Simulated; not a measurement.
Cr2C, 3 atoms in the cell. Symmetry: P-3m1, No. 164, trigonal system. The conventional cell has a = 2.816 Å, b = 2.816 Å, c = 4.231 Å, α = 90.00°, β = 90.00°, γ = 120.00°. Around Cr (site symmetry 3m) lie 3 C at 1.95 Å. C (site symmetry -3m) has 6 Cr at 1.95 Å as nearest neighbours. The cell comes from a database or a generator and needn't be the stable form of this composition.

- Program: an electronic-structure code
- Task: band structure
- Functional: PBEsol
- Potentials or basis: built-in PAW
- Cutoff: 420 eV (not typed: the program's choice for these potentials)
- k mesh: 11 × 11 × 6
- Occupations: fermi-dirac, width 0.05 eV
- Spin: collinear spin, ferromagnetic start
- Starting moments: [3.0, 3.0, 0.0] μB
- Path: [["G", "M", "K", "G", "A", "L", "H", "A"], ["L", "M"], ["K", "H"]]
- Points for each segment of the path: 14

Potentials or basis: built-in PAW.

Launch:

```sh
$ dft run input.yaml --threads 2 --pin off --max-ram 5632MiB --backend cpu --events-out ev --progress --plain --runs-dir out
```

Hardware: 2 threads of AMD EPYC 7R43 64-Core Processor (Zen 3), on a shared host.

Question: How long does it take, and how much memory?

Answer: It took 7 s on 2 threads of AMD EPYC 7R43 64-Core Processor (Zen 3), with other jobs on the host, peak memory 0.45 GiB. Counts: scf iterations 12, plane waves 579, k points 84, bands 23.
